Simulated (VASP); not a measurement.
# Mg2Si (Fm-3m) in VASP: single point with r2SCANh

Aim: the single point of Mg2Si with r2SCANh.

All numbers are computed with VASP 6.6.1; they aren't measurements. Logs are shortened: lines on timing, memory, paths and dates and some standing lists are left out, and cuts for length are marked.

## (1) The cell of the first run

Symmetry: Fm-3m, No. 225, cubic system. The conventional cell has a = 6.350 Å, b = 6.350 Å, c = 6.350 Å, α = 90.00°, β = 90.00°, γ = 90.00°. Within 3.6 Å of Mg (site symmetry -43m) lie 4 Si at 2.75 Å and 6 Mg at 3.17 to 3.18 Å. Within 3.6 Å of Si (site symmetry m-3m) lie 8 Mg at 2.75 Å.

## (2) Single point, r2SCANh

The input, POSCAR:

```
Mg2Si
1.0
    0.0000000000      3.1750000000      3.1750000000
    3.1750000000      0.0000000000      3.1750000000
    3.1750000000      3.1750000000      0.0000000000
Mg Si
2 1
Direct
    0.2500000000      0.2500000000      0.2500000000
    0.7500000000      0.7500000000      0.7500000000
    0.0000000000      0.0000000000      0.0000000000
```

The input, INCAR.step1:

```
SYSTEM = Mg2Si
  ALGO = Normal
  EDIFF = 1E-5
  ENCUT = 580
  GGA = PE
  GGA_COMPAT = .FALSE.
  ISIF = 2
  ISMEAR = 0
  LASPH = .TRUE.
  LCHARG = .FALSE.
  LREAL = .FALSE.
  LUSENCCL = .FALSE.
  LWAVE = .TRUE.
  NBANDS = 11
  NELM = 120
  PREC = Accurate
  SIGMA = 0.01
```

The input, INCAR.step2:

```
SYSTEM = Mg2Si
  AEXX = 0.1
  ALGO = Normal
  EDIFF = 1E-6
  ENCUT = 580
  GGA_COMPAT = .FALSE.
  ISIF = 2
  ISMEAR = 0
  ISTART = 1
  LASPH = .TRUE.
  LCHARG = .FALSE.
  LHFCALC = .TRUE.
  LMIXTAU = .TRUE.
  LREAL = .FALSE.
  LUSENCCL = .FALSE.
  LWAVE = .FALSE.
  METAGGA = R2SCAN
  NBANDS = 11
  NELM = 120
  PREC = Accurate
  PRECFOCK = Normal
  SIGMA = 0.01
```

The input, KPOINTS:

```
k-points
0
G
  6 6 6
  0 0 0
```

Potentials or basis: VASP PAW PBE potentials, release 64 (Mg, Si).

Command:

```bash
$ cat potpaw_PBE.64/Mg/POTCAR potpaw_PBE.64/Si/POTCAR > POTCAR
$ cp INCAR.step1 INCAR
$ mpirun -np 1 vasp_std > vasp.out
$ cp INCAR.step2 INCAR
$ mpirun -np 1 vasp_std > vasp.out
```

OUTCAR:

```text
SYSTEM = Mg2Si
   AEXX = 0.1
   EDIFF = 1E-6
   ENCUT = 580
   ISIF = 2
   ISMEAR = 0
   ISTART = 1
   LASPH = .TRUE.
   LHFCALC = .TRUE.
   LREAL = .FALSE.
   METAGGA = R2SCAN
   NELM = 120
   PREC = Accurate
   PRECFOCK = Normal

 ion  position               nearest neighbor table
   1  0.250  0.250  0.250-   3 2.75   3 2.75   3 2.75   3 2.75   2 3.17   2 3.17   2 3.17   2 3.17
                             2 3.17   2 3.17
   2  0.750  0.750  0.750-   3 2.75   3 2.75   3 2.75   3 2.75   1 3.17   1 3.17   1 3.17   1 3.17
                             1 3.17   1 3.17
   3  0.000  0.000  0.000-   2 2.75   2 2.75   2 2.75   1 2.75   1 2.75   1 2.75   2 2.75   1 2.75

  LATTYP: Found a face centered cubic cell.
 ALAT       =     6.3500000000

  Lattice vectors:

 A1 = (   0.0000000000,   3.1750000000,   3.1750000000)
 A2 = (   3.1750000000,   0.0000000000,   3.1750000000)
 A3 = (   3.1750000000,   3.1750000000,   0.0000000000)

Analysis of symmetry for initial positions (statically):
=====================================================================
 Subroutine PRICEL returns:
 Original cell was already a primitive cell.

 Routine SETGRP: Setting up the symmetry group for a
 face centered cubic supercell.

 Subroutine GETGRP returns: Found 48 space group operations
 (whereof 48 operations were pure point group operations)
 out of a pool of 48 trial point group operations.

The static configuration has the point symmetry O_h .

Analysis of symmetry for dynamics (positions and initial velocities):
=====================================================================
 Subroutine PRICEL returns:
 Original cell was already a primitive cell.

 Routine SETGRP: Setting up the symmetry group for a
 face centered cubic supercell.

 Subroutine GETGRP returns: Found 48 space group operations
 (whereof 48 operations were pure point group operations)
 out of a pool of 48 trial point group operations.

The dynamic configuration has the point symmetry O_h .

 Subroutine INISYM returns: Found 48 space group operations
 (whereof 48 operations are pure point group operations),
 and found     1 'primitive' translations

----------------------------------------------------------------------------------------

                                     Primitive cell

  volume of cell :      64.0120

  direct lattice vectors                    reciprocal lattice vectors
     0.000000000  3.175000000  3.175000000    -0.157480315  0.157480315  0.157480315
     3.175000000  0.000000000  3.175000000     0.157480315 -0.157480315  0.157480315
     3.175000000  3.175000000  0.000000000     0.157480315  0.157480315 -0.157480315

  length of vectors
     4.490128061  4.490128061  4.490128061     0.272763907  0.272763907  0.272763907

  position of ions in fractional coordinates (direct lattice)
     0.250000000  0.250000000  0.250000000
     0.750000000  0.750000000  0.750000000
     0.000000000  0.000000000  0.000000000

  ion indices of the primitive-cell ions
   primitive index   ion index
                 1           1
                 2           2
                 3           3

----------------------------------------------------------------------------------------

 KPOINTS: k-points

Automatic generation of k-mesh.
 Grid dimensions read from file:
 generate k-points for:    6    6    6

 Generating k-lattice:

  Cartesian coordinates                     Fractional coordinates (reciprocal lattice)
    -0.026246719  0.026246719  0.026246719     0.166666667  0.000000000  0.000000000
     0.026246719 -0.026246719  0.026246719     0.000000000  0.166666667  0.000000000
     0.026246719  0.026246719 -0.026246719     0.000000000  0.000000000  0.166666667

  Length of vectors
     0.045460651  0.045460651  0.045460651

  Shift w.r.t. Gamma in fractional coordinates (k-lattice)
     0.000000000  0.000000000  0.000000000

 Subroutine IBZKPT returns following result:
 ===========================================

 Found     16 irreducible k-points:

 Following reciprocal coordinates:
            Coordinates               Weight
  0.000000  0.000000  0.000000      1.000000
  0.166667  0.000000  0.000000      8.000000
  0.333333  0.000000  0.000000      8.000000
  0.500000  0.000000  0.000000      4.000000
  0.166667  0.166667  0.000000      6.000000
  0.333333  0.166667  0.000000     24.000000
[... 8 lines left out ...]
 -0.333333  0.333333  0.166667     24.000000
 -0.333333  0.500000  0.166667     12.000000
   k-points           NKPTS =     16   k-points in BZ     NKDIM =    216   number of bands    NBANDS=     11
   number of dos      NEDOS =    301   number of ions     NIONS =      3
   total plane-waves  NPLWV =  46656
   dimension x,y,z NGX =    36 NGY =   36 NGZ =   36
   dimension x,y,z NGXF=    72 NGYF=   72 NGZF=   72
   ions per type =               2   1
   NGX,Y,Z   is equivalent  to a cutoff of  13.33, 13.33, 13.33 a.u.
   NGXF,Y,Z  is equivalent  to a cutoff of  26.66, 26.66, 26.66 a.u.
 SYSTEM =  Mg2Si
   PREC   = accura    normal or accurate (medium, high low for compatibility)
   ISTART =      1    job   : 0-new  1-cont  2-samecut
   ICHARG =      0    charge: 1-file 2-atom 10-const
   ISPIN  =      1    spin polarized calculation?
   LNONCOLLINEAR =      F non collinear calculations
   LSORBIT =      F    spin-orbit coupling
   LASPH  =      T    aspherical Exc in radial PAW
   ENCUT  =  580.0 eV  42.63 Ry    6.53 a.u.   8.82  8.82  8.82*2*pi/ulx,y,z
   NELM   =    120;   NELMIN=  2; NELMDL=  0     # of ELM steps
   EDIFF  = 0.1E-05   stopping-criterion for ELM
   LREAL  =      F    real-space projection
   EDIFFG = 0.1E-04   stopping-criterion for IOM
   NSW    =      0    number of steps for IOM
   IBRION =     -1    ionic relax: 0-MD 1-quasi-New 2-CG
   NFREE  =      0    steps in history (QN), initial steepest desc. (CG)
   ISIF   =      2    stress and relaxation
   ISYM   =      3    0-nonsym 1-usesym 2-fastsym
   POTIM  = 0.5000    time-step for ionic-motion
   TEBEG  =    0.0;   TEEND  =   0.0 temperature during run
   PSTRESS=    0.0 pullay stress
   NELECT =       8.0000    total number of electrons
   NUPDOWN=      -1.0000    fix difference up-down
   EMIN   =  10.00;   EMAX   =-10.00  energy-range for DOS
   EFERMI =   0.00;   METHOD = LEGACY
   ISMEAR =     0;   SIGMA  =   0.01  broadening in eV -4-tet -1-fermi 0-gaus
   EFERMI_NEDOS =   21; number of points for ismear=-14 and -15
   IALGO  =     38    algorithm
   IMIX   =      1    mixing-type and parameters
     AMIX     =   0.40;   BMIX     =  1.00
     AMIX_MAG =   1.60;   BMIX_MAG =  1.00
  volume/ion in A,a.u.               =      21.34       143.99
  Fermi-wavevector in a.u.,A,eV,Ry     =   0.818498  1.546737  9.115079  0.669939
  Thomas-Fermi vector in A             =   1.929136
   LORBIT       =      0    0 simple, 1 ext, 2 COOP (PROOUT), +10 PAW based schemes
   METAGGA = R2SCAN    functional components
   LHFCALC =     T    Hartree Fock is set to
   PRECFOCK=normal    Normal, Fast or Accurate (Low or Medium for compatibility)
   ENCUT4O =  -1.0   cutoff for four orbital integrals eV
   NKREDX  =     1    reduce k-point grid by
   NKREDY  =     1    reduce k-point grid by
   NKREDZ  =     1    reduce k-point grid by
   AEXX    =    0.1000 exact exchange contribution
   HFSCREEN=    0.0000 screening length (either q_TF or 0.3 A-1)
   HFSCREENC=   0.0000 screening length for correlation (either q_TF or 0.3 A-1)
   ENCUTFOCK=  -1.0 apply spherical cutoff to Coloumb kernel
   IVDW    =     0    specifies the selected vdW correction
   LEPSILON=     F    determine dielectric tensor
   LRPA    =     F    only Hartree local field effects (RPA)
 non-spin polarized calculation
 Gauss-broadening in eV      SIGMA  =   0.01
  energy-cutoff  :      580.00
  volume of cell :       64.01
 maximum number of plane-waves:      2085
  NGX = 28; NGY = 28; NGZ = 28

 number of electron       8.0000000 magnetization

 Free energy of the ion-electron system (eV)
  ---------------------------------------------------
  ext. energy  EPLUGINS =         0.00000000
  ---------------------------------------------------
  free energy    TOTEN  =       -17.38522925 eV

  energy without entropy =      -17.38522925  energy(sigma->0) =      -17.38522925

 E-fermi :   3.3844     XC(G=0):  -8.3833

 val. band max:        3.3220778531   @ k =   0.0000   0.0000   0.0000
 cond. band min:       4.1197906535   @ k =   0.5000   0.5000   0.0000
 fundamental gap:      0.7977128004
 Fermi energy:         3.3843799353

 k-point     1 :       0.0000    0.0000    0.0000
  band No.  band energies     occupation
      1      -6.6275      2.00000
      2       3.3221      2.00000
      3       3.3221      2.00000
      4       3.3221      2.00000
      5       6.1586      0.00000
      6       6.5811      0.00000
      7       6.5811      0.00000
      8       6.5811      0.00000
      9       9.7959      0.00000
     10       9.7959      0.00000
     11      11.3247      0.00000

 k-point     2 :       0.1667    0.0000    0.0000
  band No.  band energies     occupation
      1      -6.3580      2.00000
      2       1.5350      2.00000
      3       3.0553      2.00000
      4       3.0553      2.00000
      5       6.0765      0.00000
      6       7.0193      0.00000
      7       7.0193      0.00000
      8       8.0875      0.00000
      9       9.0611      0.00000
     10       9.0611      0.00000
     11      11.0867      0.00000

 k-point     3 :       0.3333    0.0000    0.0000
  band No.  band energies     occupation
      1      -5.6398      2.00000
      2      -0.7148      2.00000
      3       2.6866      2.00000
      4       2.6866      2.00000
      5       5.6022      0.00000
      6       6.8532      0.00000
      7       6.8532      0.00000
      8       9.5750      0.00000
      9      10.0493      0.00000
     10      10.0493      0.00000
     11      11.2218      0.00000
[... 155 lines left out ...]
 k-point    15 :      -0.3333    0.3333    0.1667
  band No.  band energies     occupation
      1      -4.6166      2.00000
      2      -1.0888      2.00000
      3       0.0423      2.00000
      4       1.2191      2.00000
      5       6.3101      0.00000
      6       6.9102      0.00000
      7       8.6435      0.00000
      8       9.2484      0.00000
      9      10.2987      0.00000
     10      12.6464      0.00000
     11      13.5876      0.00000

 k-point    16 :      -0.3333    0.5000    0.1667
  band No.  band energies     occupation
      1      -4.4268      2.00000
      2      -1.0407      2.00000
      3       0.1145      2.00000
      4       0.6077      2.00000
      5       5.7340      0.00000
      6       6.2268      0.00000
      7       9.3279      0.00000
      8       9.4842      0.00000
      9      12.7746      0.00000
     10      12.9456      0.00000
     11      13.3464      0.00000

------------------------ aborting loop because EDIFF is reached ----------------------------------------

  FORCE on cell =-STRESS in cart. coord.  units (eV):
  Direction    XX          YY          ZZ          XY          YZ          ZX
  --------------------------------------------------------------------------------------
  -------------------------------------------------------------------------------------
  Total       -0.3222896     -0.3222896     -0.3222896      0.0000000      0.0000000     -0.0000000
  in kB       -8.0666963     -8.0666963     -8.0666963      0.0000000      0.0000000     -0.0000000
  external PRESSURE =      -8.0666963 kB  Pullay stress =       0.0000000 kB

 VOLUME and BASIS-vectors are now :
 -----------------------------------------------------------------------------
  energy-cutoff  :      580.00
  volume of cell :       64.01
      direct lattice vectors                 reciprocal lattice vectors
     0.000000000  3.175000000  3.175000000    -0.157480315  0.157480315  0.157480315
     3.175000000  0.000000000  3.175000000     0.157480315 -0.157480315  0.157480315
     3.175000000  3.175000000  0.000000000     0.157480315  0.157480315 -0.157480315

 POSITION                                       TOTAL-FORCE (eV/Angst)
 -----------------------------------------------------------------------------------
      1.58750      1.58750      1.58750         0.000000      0.000000      0.000000
      4.76250      4.76250      4.76250        -0.000000     -0.000000     -0.000000
      0.00000      0.00000      0.00000        -0.000000     -0.000000     -0.000000
 -----------------------------------------------------------------------------------
    total drift:                                0.000000      0.000000      0.000000

  FREE ENERGIE OF THE ION-ELECTRON SYSTEM (eV)
  ---------------------------------------------------
  free  energy   TOTEN  =       -17.3852292537 eV

  energy  without entropy=      -17.3852292537  energy(sigma->0) =      -17.38522925
```

Wall time 33 min (1 × NVIDIA H100 80GB with 1 thread of AMD EPYC 7R13 (Zen 3), shared host); peak memory 1.3 GiB.

Results:

```
Free energy            : -17.3852 eV
Pressure               : -0.8 GPa
Band gap on the k mesh : 0.80 eV (least direct gap 2.84 eV)
```

Caveat: the PAW data sets were made with another functional, which shifts forces and pressure a little. A k mesh can miss the band edges.
